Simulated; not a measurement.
Runs of the program on TlNi2S2. It takes space group I4/mmm (No. 139, tetragonal). The conventional cell has a = 3.792 Å, b = 3.792 Å, c = 12.770 Å, α = 90.00°, β = 90.00°, γ = 90.00°. Tl (site symmetry 4/mmm) is surrounded by 8 S at 3.22 Å. Around Ni (site symmetry -4m2) lie 4 S at 2.36 Å and 4 Ni at 2.68 Å. S (site symmetry 4mm) is surrounded by 4 Ni at 2.36 Å.

| task | level | cell | smearing | gap on the mesh (eV) | pressure (GPa) | moment (μB) | relaxed volume (Å³/atom) |
| --- | --- | --- | --- | --- | --- | --- | --- |
| single point | PBE | as given | gaussian 0.015 eV | none | -3.9 | (b) | - |
| relaxation of cell and atoms | BLYP+D4 | relaxed | fermi-dirac 0.05 eV | - | 0.0 | 0.00 | 19.81 |
| relaxation of cell and atoms | revPBE+D4 | relaxed | fermi-dirac 0.05 eV | none | 0.0 | 0.00 | 18.42 |
| relaxation of cell and atoms | BLYP+D3(BJ) | relaxed | fermi-dirac 0.05 eV | - | 0.0 | 0.00 | (a) |

Alike in all rows: potentials or basis built-in PAW; spin collinear, ferromagnetic start; k mesh 10 × 10 × 10; cutoff (eV) 420.

Task: Fill in the values left out.

Result: (a) 18.15; (b) 1.56.

Caveats: the plane-wave basis is chosen anew once the cell has moved, so the energies of steps on either side of that aren't comparable (some runs); the PAW data sets come from PBE, with cores solved anew for the run's functional, which leaves a small shift of forces and pressure (some runs); the starting moments weren't kept (some runs); forces of over 1 eV/Å show positions far from the minimum, so gaps and moduli don't describe the material at rest (some runs); pairwise dispersion overbinds metals, which lowers pressure and volume (some runs).

A k mesh can miss the band edges, and the runs leave out spin-orbit coupling on Tl.

A gap of «none» marks a metal or a gap under the smearing width.

Wall-clock times with 5 atoms in the input: PBE single point, 27 s; BLYP+D3(BJ) cell relaxation, 3.2 min; revPBE+D4 cell relaxation, 6.9 min; BLYP+D4 cell relaxation, 7.2 min. They ran on 2 threads of Intel Xeon Platinum 8375C (Ice Lake). Launch command: `dft run input.yaml --threads 2 --pin off --max-ram 5632MiB --backend cpu --events-out ev --progress --plain --runs-dir out`. The times give a sense of scale, and aren't a controlled comparison. The hosts were shared, and the program was a development build.
